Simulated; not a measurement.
Relaxed bulk Ta₃Sb, space group Pm-3n (No. 223):

```yaml
crystal:
  lattice:
    - [5.23918, 0.00000, 0.00000]
    - [0.00000, 5.23918, 0.00000]
    - [0.00000, 0.00000, 5.23918]
  atoms:
    - { symbol: Ta, position: [0.25000, 0.00000, 0.50000] }
    - { symbol: Ta, position: [0.50000, 0.75000, 0.00000] }
    - { symbol: Ta, position: [0.75000, 0.00000, 0.50000] }
    - { symbol: Ta, position: [0.50000, 0.25000, 0.00000] }
    - { symbol: Ta, position: [0.00000, 0.50000, 0.75000] }
    - { symbol: Ta, position: [0.00000, 0.50000, 0.25000] }
    - { symbol: Sb, position: [0.00000, 0.00000, 0.00000] }
    - { symbol: Sb, position: [0.50000, 0.50000, 0.50000] }
```

Miller indices refer to the conventional cell of Pm-3n (No. 223), a = 5.239 Å, b = 5.239 Å, c = 5.239 Å, α = 90.00°, β = 90.00°, γ = 90.00°.

Consider the (100) slab of 9 planes, 10.5 Å thick with 15 Å of vacuum as cut; outer planes Ta (top) and Ta (bottom), all atoms relaxed.

Method: DFT PBEsol, scalar-relativistic, plane waves, PAW. Settings: cutoff 420 eV, Γ-centred mesh 7×7×1 on the computed 17-atom cell, Gaussian smearing of 0.10 eV; no spin polarisation. A dipole correction removes the field between periodic images along c.

The slab isn't stoichiometric (Ta13Sb4), so its surface energy depends on the chemical potentials; it is given with the excess atoms taken from the elements' standard states.

(1) Predict the surface energy in the limit rich in the excess atoms' elements.

(2) Predict the work function.

(3) The top two planes lie 1.310 Å apart in the bulk. How does relaxation change this?

Slabs this thin can still miss converged surface energies by a few hundredths of a J/m² and work functions by about a tenth of an eV. Other terminations of this plane can be more stable.

Spin-orbit coupling is left out, which matters for the bands of heavy elements.

## Answers

(1) 2.94 J/m².

(2) 3.79 eV.

(3) The spacing becomes 1.185 Å (-9.6 %).

The outer plane moves strongly inward, by 9.6 %, as expected for an open metallic surface. In the A15 structure this plane holds only one Ta per surface cell, the end of a Ta chain that runs along the surface normal. Cutting the chain removes a close Ta neighbour and leaves d states unsaturated. The end atom probably compensates by strengthening its bonds to the denser mixed Ta–Sb plane below, helped by electron density that smooths out between the protruding atoms and pulls them inward.

The same smoothing leaves positive charge outermost and weakens the surface dipole, which probably contributes to the modest work function of 3.79 eV.

The surface energy of 2.94 J/m² is the most favourable value for this Ta-excess termination: lowering the Ta chemical potential makes the extra Ta costlier and raises it. It therefore isn't a general cleavage energy for Ta₃Sb. Nor does the contracted plane spacing show how the shortening is shared between individual Ta–Ta and Ta–Sb bonds.

Wall-clock times, where recorded: PBEsol cell relaxation (8 atoms), 22 s; PBEsol single point (2 runs, 8 to 17 atoms), 2.3 to 49 s each; PBEsol relaxation (17 atoms), 6.1 min. They ran on 4 threads of Arm Neoverse V2. Launch command: `dft run input.yaml --threads 4 --pin off --max-ram 10240MiB --backend cpu --events-out ev --progress --plain --runs-dir out`. The times give a sense of scale, and aren't a controlled comparison. The hosts were shared, so the times are rough. The program was a development build.
